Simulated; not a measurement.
The geometry is COD entry 1539680, unchecked; take it as a test cell.

An input for MgMnGe and the output that it gave: DFT, PBE, all-electron LAPW, scalar-relativistic.

```yaml
crystal:
  lattice:
    - [3.97, 0.0, 0.0]
    - [0.0, 3.97, 0.0]
    - [0.0, 0.0, 6.552]
  atoms:
    - { symbol: Mg, position: [0.5, 0.0, 0.1623] }
    - { symbol: Mg, position: [0.0, 0.5, 0.8377] }
    - { symbol: Mn, position: [0.0, 0.0, 0.5], spin: 4.0 }
    - { symbol: Mn, position: [0.5, 0.5, 0.5], spin: 4.0 }
    - { symbol: Ge, position: [0.5, 0.0, 0.7483] }
    - { symbol: Ge, position: [0.0, 0.5, 0.2517] }
magnetization:
  spin_polarized: true
kpoints:
  mp_grid: { grid: [8, 8, 5] }
  band_path:
    path:
      - [0.0, 0.0, 0.0]
      - [0.0, 0.5, 0.0]
      - [0.5, 0.5, 0.0]
      - [0.0, 0.0, 0.0]
      - [0.0, 0.0, 0.5]
      - [0.0, 0.5, 0.5]
      - [0.5, 0.5, 0.5]
      - [0.0, 0.0, 0.5]
      - [0.0, 0.5, 0.0]
    npoints: 8
scf:
  occupations: { method: fermi_dirac, width: 0.03 }
hamiltonian:
  xc: pbe
  pseudopotentials: { kind: all_electron, lapw: { basis_error: 0.0005 } }
output:
  forces: true
  stress: true
  eigenvalues: true
  populations: true
  dos: { projected: true, de: 0.2, e_range: [-14, 8] }
```

Output:

```
Mg: projections on atomic orbitals take those of the free atom 1s2 2s2 2p6 3s2, of charge +0.00 (hamiltonian.pseudopotentials.projection_atoms)
Mn: projections on atomic orbitals take those of the free atom 1s2 2s2 2p6 3s2 3p6 3d5 4s2, of charge +0.00 (hamiltonian.pseudopotentials.projection_atoms)
Ge: projections on atomic orbitals take those of the free atom 1s2 2s2 2p6 3s2 3p6 3d10 4s2 4p2, of charge +0.00 (hamiltonian.pseudopotentials.projection_atoms)
LAPW: plane waves up to 8.928 Å⁻¹, error target 5.0e-4 eV per atom; small_component_spin mean_spin; Mg in spheres of 1.284 Å, 10 of its electrons in bands, Dirac shells []; Mn in spheres of 1.282 Å, 15 of its electrons in bands, Dirac shells []; Ge in spheres of 1.284 Å, 22 of its electrons in bands, Dirac shells []
Engine: dft
Pseudopotentials: kind: all_electron
Pseudopotential: Mg, LAPW, valence charge 10, Koelling and Harmon's equation, gaussian nucleus
Pseudopotential: Mn, LAPW, valence charge 15, Koelling and Harmon's equation, gaussian nucleus
Pseudopotential: Ge, LAPW, valence charge 22, Koelling and Harmon's equation, gaussian nucleus
Functional definition: PBE
  parameter kappa = 0.804
  parameter beta = 0.06672455060314922
  exchange = pbe_x(kappa = kappa, mu = beta*pi^2/3)
  correlation = pbe_c(beta = beta)
Crystal: 6 atoms, lattice volume = 103.265 Å³
Basis set: ecut = 303.6824204076904 eV, 1243 PW (Γ), exchange–correlation at level 2
Bands: 62, of which v1, the nominal top of the filled ones, is band 47 counted from 1 (46 counted from 0)
Symmetry: 16 space group operations
Space group: P4/nmm (ITA 129), of the structure as read, at distance tolerance 4.7e-5 Å
Magnetic group: BNS 129.411 (UNI 1071), of the structure as read, at distance tolerance 4.7e-5 Å
k-points: 45 of 320
Non-local potential: Mg, projectors of the file, none
Non-local potential: Mn, projectors of the file, none
Non-local potential: Ge, projectors of the file, none
Initial density: superposition of atomic densities (chi_scale 0.1, normalization cell, long waves kept (reshape's long-wave potential 0.08 eV rms))
Starting moments: Σ|m| = 8 μB on 2 of 6 sites
Initial wavefunctions: plane waves of lowest kinetic energy (no species holds an atomic orbital)
Functional: x = pbe(κ = 0.804, μ = 0.2195149727645171), c = pbe(β = 0.06672455060314922)
iter 1 solved again at ethr=7.91e-3 eV; its pass at ethr=1.00e-1 eV (dr2=7.44e0 eV) is discarded
SCF iter   1: F=—  HF=-188194.088206 eV  |F-HF|=—  |Δ(HF+E_count)|=         —  Δρ=3.78e-2 (↑1.98e-2 ↓3.78e-2)  dr2=7.44e0  dr2_m=6.19e-1  M=5.077 μB ∫|m|=5.863 μB  β_m=0.30  ethr=7.91e-3  ⟨swp⟩=2.0  Hψ=36272  notcnv=0
Mixer restart at iter 1: flushing history
preconditioner: auto → Kerker (q_TF=auto, 2.686 Å⁻¹)  [metal: Δε(μ)=0.044 eV  Ē_g=16.872 eV  σ=0.030 eV  W_gap=0.35  n_scr=36 (ndim 8)  ℏωp=24.8 eV  f_vac=0.000  D(μ)=4.99/eV (n_scr^D=46)]
spin=Collinear: Kerker preconditioning applied to the charge; magnetization (m = ρ↑ − ρ↓) channel mixes plain (no charge-response kernel on spin).
SCF iter   2: F=—  HF=-188193.928729 eV  |F-HF|=—  |Δ(HF+E_count)|=   1.59e-1  Δρ=3.14e-2 (↑1.99e-2 ↓3.14e-2)  dr2=4.74e0  dr2_m=4.95e-1  M=4.597 μB ∫|m|=5.440 μB  β_m=0.56  ethr=7.91e-3  ⟨swp⟩=2.0  Hψ=16396  notcnv=0
SCF iter   3: F=—  HF=-188193.721985 eV  |F-HF|=—  |Δ(HF+E_count)|=   2.07e-1  Δρ=1.45e-2 (↑1.45e-2 ↓1.22e-2)  dr2=4.16e0  dr2_m=2.63e-3  M=4.443 μB ∫|m|=5.433 μB  β_m=0.51  ethr=5.04e-3  ⟨swp⟩=2.1  Hψ=15772  notcnv=0
iter 4 solved again at ethr=2.70e-4 eV; its pass at ethr=4.42e-3 eV (dr2=2.54e-1 eV) is discarded
SCF iter   4: F=—  HF=-188192.742054 eV  |F-HF|=—  |Δ(HF+E_count)|=   9.80e-1  Δρ=1.01e-2 (↑1.01e-2 ↓9.27e-3)  dr2=2.54e-1  dr2_m=7.85e-2  M=4.374 μB ∫|m|=5.278 μB  β_m=0.75  ethr=2.70e-4  ⟨swp⟩=2.0  Hψ=27894  notcnv=0
SCF iter   5: F=—  HF=-188192.816172 eV  |F-HF|=—  |Δ(HF+E_count)|=         —  Δρ=4.94e-3 (↑3.96e-3 ↓4.94e-3)  dr2=6.06e-1  dr2_m=6.71e-4  M=4.552 μB ∫|m|=5.477 μB  β_m=0.75  ethr=2.70e-4  ⟨swp⟩=2.5  Hψ=16584  notcnv=0
Mixer restart at iter 5: flushing history
SCF iter   6: F=—  HF=-188192.759778 eV  |F-HF|=—  |Δ(HF+E_count)|=         —  Δρ=3.89e-3 (↑3.89e-3 ↓2.94e-3)  dr2=9.55e-2  dr2_m=5.70e-4  M=4.547 μB ∫|m|=5.432 μB  β_m=0.75  ethr=2.70e-4  ⟨swp⟩=3.0  Hψ=17068  notcnv=0
the basis was enlarged: its passes take 3.7 MiB over the memory plan, 2 of 2 planned eigensolver slots
SCF iter   7: F=—  HF=-188192.733540 eV  |F-HF|=—  |Δ(HF+E_count)|=   2.62e-2  Δρ=2.68e-3 (↑2.68e-3 ↓2.09e-3)  dr2=1.71e-1  dr2_m=2.96e-4  M=4.598 μB ∫|m|=5.524 μB  β_m=0.69  ethr=1.02e-4  ⟨swp⟩=3.0  Hψ=16874  notcnv=0
SCF iter   8: F=—  HF=-188192.713774 eV  |F-HF|=—  |Δ(HF+E_count)|=   1.98e-2  Δρ=1.31e-3 (↑1.31e-3 ↓1.08e-3)  dr2=3.29e-2  dr2_m=1.86e-4  M=4.631 μB ∫|m|=5.561 μB  β_m=0.71  ethr=1.02e-4  ⟨swp⟩=2.1  Hψ=16181  notcnv=0
SCF iter   9: F=—  HF=-188192.707760 eV  |F-HF|=—  |Δ(HF+E_count)|=   6.01e-3  Δρ=6.03e-4 (↑6.03e-4 ↓3.28e-4)  dr2=2.87e-3  dr2_m=8.76e-5  M=4.656 μB ∫|m|=5.594 μB  β_m=0.62  ethr=3.50e-5  ⟨swp⟩=2.0  Hψ=15997  notcnv=0
SCF iter  10: F=—  HF=-188192.703364 eV  |F-HF|=—  |Δ(HF+E_count)|=   4.40e-3  Δρ=1.88e-4 (↑1.37e-4 ↓1.88e-4)  dr2=1.84e-4  dr2_m=3.79e-6  M=4.666 μB ∫|m|=5.606 μB  β_m=0.81  ethr=3.05e-6  ⟨swp⟩=2.0  Hψ=15169  notcnv=0
SCF iter  11: F=—  HF=-188192.703399 eV  |F-HF|=—  |Δ(HF+E_count)|=   3.51e-5  Δρ=4.92e-5 (↑4.71e-5 ↓4.92e-5)  dr2=1.79e-5  dr2_m=2.15e-7  M=4.668 μB ∫|m|=5.611 μB  β_m=0.87  ethr=1.96e-7  ⟨swp⟩=2.0  Hψ=15174  notcnv=0
SCF iter  12: F=—  HF=-188192.703404 eV  |F-HF|=—  |Δ(HF+E_count)|=   4.90e-6  Δρ=1.66e-5 (↑1.66e-5 ↓1.33e-5)  dr2=1.10e-6  dr2_m=8.91e-8  M=4.668 μB ∫|m|=5.611 μB  β_m=0.80  ethr=1.90e-8  ⟨swp⟩=2.3  Hψ=15211  notcnv=0
SCF iter  13: F=—  HF=-188192.703403 eV  |F-HF|=—  |Δ(HF+E_count)|=   5.12e-7  Δρ=6.97e-6 (↑6.97e-6 ↓5.09e-6)  dr2=2.91e-7  dr2_m=7.61e-9  M=4.668 μB ∫|m|=5.611 μB  β_m=0.90  ethr=1.17e-9  ⟨swp⟩=2.0  Hψ=15170  notcnv=0
SCF iter  14: F=—  HF=-188192.703403 eV  |F-HF|=—  |Δ(HF+E_count)|=   1.62e-8  Δρ=2.00e-6 (↑2.00e-6 ↓1.77e-6)  dr2=2.20e-8  dr2_m=3.55e-10  M=4.668 μB ∫|m|=5.611 μB  β_m=0.95  ethr=3.10e-10  ⟨swp⟩=2.0  Hψ=15170  notcnv=0
SCF iter  15: F=-188192.703403 eV  HF=-188192.703403 eV  |F-HF|=1.61e-8  |Δ(HF+E_count)|=   3.81e-9  Δρ=9.08e-7 (↑9.08e-7 ↓7.85e-7)  dr2=7.46e-9  dr2_m=1.19e-11  M=4.668 μB ∫|m|=5.611 μB  ethr=2.34e-11  ⟨swp⟩=2.5  Hψ=15236  notcnv=0
SCF 1 converged in 15 iterations: F = -188192.703403 eV  dr2 = 7.46e-9
WARN: an SCF from antiferromagnetic starting moments (0.00, 0.00, -4.00, 4.00, 0.00, 0.00 Bohr magnetons, atom by atom) was not made, by what the run has read of turns of its moments that order reads lower: the deck asks for what bars it, or types moments that do (magnetization.spin_polarized, in the input reference, names some of the keys), or the run goes by scf.lower_state_search: light, the default, which as a rule tries one only behind a close that has lost an order of both signs, or on which an open d or half-filled 4f shell of a PAW file has lost a moment that was set nearer to Hund's than to what is left; or, under a Hubbard U, one that names an f shell that the input leaves bare beside given moments, or a larger moment for a shell of low spin that is given one. standard, with a start from the atoms, tries one behind each close (in a relaxation, ahead of its steps or at their end). To set out from that order, type those moments (crystal.atoms[].spin; where shells were raised to Hund's moment, beside crystal.symmetry.detect: false) under scf.lower_state_search: light. The bands of the close that named these starting moments, or of the one ahead of a search that led to it (under cold or Methfessel-Paxton smearing those of the Gaussian ahead of it) read a cost of -210.28 meV for the turn to them, carried on from a small turn (-210.28 by the pairs of d shells alone)
NSCF: frozen V_eff on 65 k-points
SCF converged after 15 iterations
Magnetization: 4.6683 μB (49.3341 up, 44.6659 down)
Absolute magnetization: 5.6107 μB (∫|ρ↑−ρ↓|)
Spin contamination: 0.2864 ħ² per cell (⟨S²⟩ above its minimum at these occupations)
Per-site moments (μB) at R_I (Å): [(-0.029014475929797, 1.2841329128372216), (-0.029014475929797, 1.2841329128372216), (2.503257980790554, 1.2823634283348313), (2.503257980790554, 1.2823634283348313), (-0.12179183384198566, 1.2841329128372216), (-0.12179183384198566, 1.2841329128372216)]
Free energy (F): -188192.703403 eV
Harris-Foulkes:  -188192.703403 eV  (|F-HF|=1.61e-8)
Internal energy: -188192.693748 eV  (E = F + TS)
E sigma→0 (E₀):  -188192.698576 eV
Entropy (-TS):   -0.009655 eV (-1.609 meV/atom)
Fermi energy:    11.179770 eV
--- Per-component energies (eV) ---
  E_band       = -3190.642342
  E_kinetic    = 191394.185657
  E_xc         = -8085.078832
  E_electrostatic = -371501.800574  (all electrons and nuclei)
  E_smearing   = -0.009655  (= −TS)
  E_closure    = 0.000000  (closes the sum)
  E_atoms      = -188160.851335  (free atoms, spherical and without spin; not in F)
  Σ components = -188192.703403   (vs F -188192.703403, Δ=0.00e0)
  Basis errors (estimates in eV, not in F): energy 1.3e-4 per atom: plane waves 1.1e-4 (5.7e-5 summed), levels above the bands 8.3e-123, relativity 5.9e-9, radial functions 2.1e-5, core shells 6.3e-9; eigenvalues (radial functions only) 1.2e-6; not estimated: angular momenta, meshes, grids; target (lapw.basis_error) 5.0e-4; muffin-tin radii Mg 1.284 Å, Mn 1.282 Å, Ge 1.284 Å
--- Forces (eV/Å), atoms counted from 1 ---
  atom   1  Mg     0.00000000     0.00000000     0.40175695
  atom   2  Mg     0.00000000     0.00000000    -0.40175695
  atom   3  Mn     0.00000000     0.00000000     0.00000000
  atom   4  Mn     0.00000000     0.00000000     0.00000000
  atom   5  Ge     0.00000000     0.00000000    -0.79184772
  atom   6  Ge     0.00000000     0.00000000     0.79184772
  max |Σ_I F_I| component: 0.00e0 eV/Å
--- Stress (GPa, compression-positive) ---
       -4.787914       0.000000       0.000000
        0.000000      -4.787914       0.000000
        0.000000       0.000000      -3.065025
  P = ⅓ Tr σ = -4.2136 GPa (-42.136 kbar)
--- Band table (eV; the first three rows and the last of 90) ---
  k-point 0 ↑: bands = ["-151.9337", "-151.9337", "-99.0669", "-99.0669", "-99.0669", "-99.0669", "-99.0482", "-99.0482", "-69.0291", "-69.0084", "-64.6160", "-64.6155", "-37.9151", "-37.8926", "-37.7516", "-37.7516", "-37.6514", "-37.6514", "-31.3855", "-31.3855", "-31.3827", "-31.3827", "-31.3474", "-31.3440", "-12.8377", "-12.8348", "-12.8264", "-12.8249", "-12.8216", "-12.8216", "-12.8200", "-12.8200", "-12.8138", "-12.8131", "0.6954", "2.5157", "5.8186", "7.3214", "8.1186", "8.1186", "8.7251", "9.2458", "9.5535", "9.5773", "9.5773", "10.3709", "10.5862", "10.5862", "11.5709", "11.7460", "13.3299", "13.9983", "13.9983", "14.6789", "14.7600", "15.7223", "15.8758", "15.8758", "18.3077", "18.3551", "19.6231", "20.5359"]
  k-point 1 ↑: bands = ["-151.9337", "-151.9337", "-99.0669", "-99.0669", "-99.0669", "-99.0669", "-99.0482", "-99.0482", "-69.0291", "-69.0084", "-64.6160", "-64.6155", "-37.9151", "-37.8926", "-37.7516", "-37.7516", "-37.6514", "-37.6514", "-31.3855", "-31.3855", "-31.3827", "-31.3827", "-31.3474", "-31.3440", "-12.8376", "-12.8349", "-12.8262", "-12.8250", "-12.8216", "-12.8216", "-12.8200", "-12.8200", "-12.8137", "-12.8131", "0.8075", "2.2462", "6.1217", "7.3390", "8.0850", "8.0850", "8.7253", "9.3082", "9.5707", "9.6257", "9.6257", "10.3708", "10.6934", "10.6934", "11.1918", "11.5710", "13.4318", "13.4318", "13.8469", "14.4845", "14.5738", "15.8094", "16.6651", "16.6651", "17.2402", "19.7379", "20.0495", "20.5981"]
  k-point 2 ↑: bands = ["-151.9337", "-151.9337", "-99.0669", "-99.0669", "-99.0669", "-99.0669", "-99.0482", "-99.0482", "-69.0291", "-69.0084", "-64.6160", "-64.6155", "-37.9151", "-37.8926", "-37.7516", "-37.7516", "-37.6514", "-37.6514", "-31.3855", "-31.3855", "-31.3826", "-31.3826", "-31.3473", "-31.3441", "-12.8373", "-12.8352", "-12.8260", "-12.8253", "-12.8215", "-12.8215", "-12.8201", "-12.8201", "-12.8135", "-12.8132", "1.1117", "1.7302", "6.5992", "7.3696", "8.0356", "8.0356", "8.7256", "9.5446", "9.5994", "9.6901", "9.6901", "10.3701", "10.3708", "10.9418", "10.9418", "11.5710", "12.7348", "12.7348", "14.1896", "14.2312", "14.4671", "15.8978", "17.1175", "18.0964", "18.0964", "19.0387", "19.7200", "19.7200"]
  k-point 44 ↓: bands = ["-151.9407", "-151.9407", "-99.0775", "-99.0775", "-99.0775", "-99.0775", "-99.0540", "-99.0540", "-66.3463", "-66.3463", "-64.6238", "-64.6238", "-35.2334", "-35.2334", "-35.1299", "-35.1299", "-35.0954", "-35.0954", "-31.3958", "-31.3958", "-31.3923", "-31.3923", "-31.3564", "-31.3564", "-12.8581", "-12.8581", "-12.8479", "-12.8479", "-12.8413", "-12.8413", "-12.8393", "-12.8393", "-12.8271", "-12.8271", "3.0861", "3.0861", "7.0407", "7.0407", "7.9046", "7.9046", "8.5805", "8.5805", "10.0006", "10.0006", "10.7015", "10.7015", "12.3651", "12.3651", "12.5747", "12.5747", "13.5636", "13.5636", "14.9287", "14.9287", "15.0810", "15.0810", "16.9489", "16.9489", "18.1456", "18.1456", "23.7585", "23.7585"]
--- Löwdin populations: 6 sites ---
  site symbol       q [e]    m [muB]
     0     Mg     10.6934    -0.0228
     1     Mg     10.6934    -0.0228
     2     Mn     24.5377     2.6240
     3     Mn     24.5377     2.6240
     4     Ge     33.3936    -0.2392
     5     Ge     33.3936    -0.2392
  spilling = 0.005437 (of n_electrons = 138.000000)
```

Runs of this kind can end on a higher state of the open shell or of the magnetic order, so this needn't be the ground state of the method.

Cost: the run behind this (6 atoms in its input) took 3.2 min (wall time) on 2 threads (processor not recorded). The program was a development build.
